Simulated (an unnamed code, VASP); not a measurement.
# Ge: VASP beside the unnamed code

```
Ge
1.0
     3.47094    0.00000    0.00000
    -1.73547    3.00593    0.00000
     0.00000    0.00000   34.10418
Ge
4
Direct
  0.00000 0.00000 0.57047
  0.00000 0.00000 0.42953
  0.33333 0.66667 0.42952
  0.66667 0.33333 0.57048
```

Alike in both runs: task single point; functional PBEsol; k mesh 6 × 6 × 1; occupations gaussian, width 0.1 eV; no spin polarisation.

|  | VASP | unnamed code |
| --- | --- | --- |
| version | VASP 6.6.1 | unnamed code |
| potentials or method | VASP PAW PBE potentials, release 64 (Ge_d) | scalar-relativistic, plane waves, PAW |
| plane-wave cutoff (eV) | 520 | 420 |
| valence electrons in the cell | 56 | 56 |

```tsv
	VASP	unnamed code	unnamed code less VASP
gap on the k mesh at the Fermi level (eV)	none	none	-
rms of the force components (eV/Å)	0.020	0.020	+0.0008
```

Atom by atom the forces differ by 0.001 eV/Å (rms over components). A gap of «none» marks a metal or a gap that the smearing closes.

Caveats: the PAW data sets were made with another functional, which shifts forces and pressure a little (VASP).
